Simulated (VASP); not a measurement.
**RbCl under changes of volume**

One of the cells (31.098 Å³/atom); the others are scaled copies at fixed shape and fractional positions:

```
Rb Cl
1.0
     3.96204    0.00000    0.00000
     0.00000    3.96204    0.00000
     0.00000    0.00000    3.96204
Rb Cl
1 1
Direct
  0.00000 0.00000 0.00000
  0.50000 0.50000 0.50000
```

Measurements of this composition are mostly on another form, of space group No. 225.

* Program: VASP 6.6.1
* Functional: PBE
* Potentials or basis: VASP PAW PBE potentials, release 64 (Rb_sv, Cl)
* Cutoff: 520 eV
* k mesh: 7 × 7 × 7
* Occupations: fermi-dirac, width 0.05 eV
* Spin: no spin polarisation

```tsv
volume (Å³/atom)	energy over the lowest point (meV/atom)	pressure (GPa)	gap on the mesh (eV)
28.658	23.96	2.5	5.29
29.268	15.58	1.9	5.18
29.878	9.22	1.4	5.08
31.098	1.72	0.5	4.90
31.707	?	?	?
32.317	0.00	-0.1	4.74
```

Q: What does the run at 31.707 Å³/atom give?

A: Energy over the lowest point 0.22 meV/atom; pressure 0.2 GPa; gap on the mesh 4.82 eV.

Worked out: A Birch-Murnaghan fit of order 3 (a polynomial in V^(-2/3)) to the other rows has its minimum at 32.12 Å³/atom with B0 = V·E''(V) = 16.5 GPa and B' = 4.9. It gives 0.22 meV/atom at 31.707 Å³/atom, against the run's 0.22, and -dE/dV = 0.2 GPa, against 0.2. A straight line through the other rows of the gap, of slope -4.56 eV per unit of ln V, gives 4.82 eV, against the run's 4.82.

Energies are extrapolated to zero smearing.

Caveats: an odd mesh through Γ misses points on the zone boundary, where band edges often lie. Spin-orbit coupling on Rb is left out.

Timing: 6 timed runs behind this (PBE equation of state; inputs of 2 atoms) needed 10 to 11 s of wall time each (median 11 s), on one MPI rank of Intel Xeon Platinum 8559C (Emerald Rapids). Launch command: `mpirun -np 1 vasp_std > vasp.out`. The hosts were shared with other jobs.
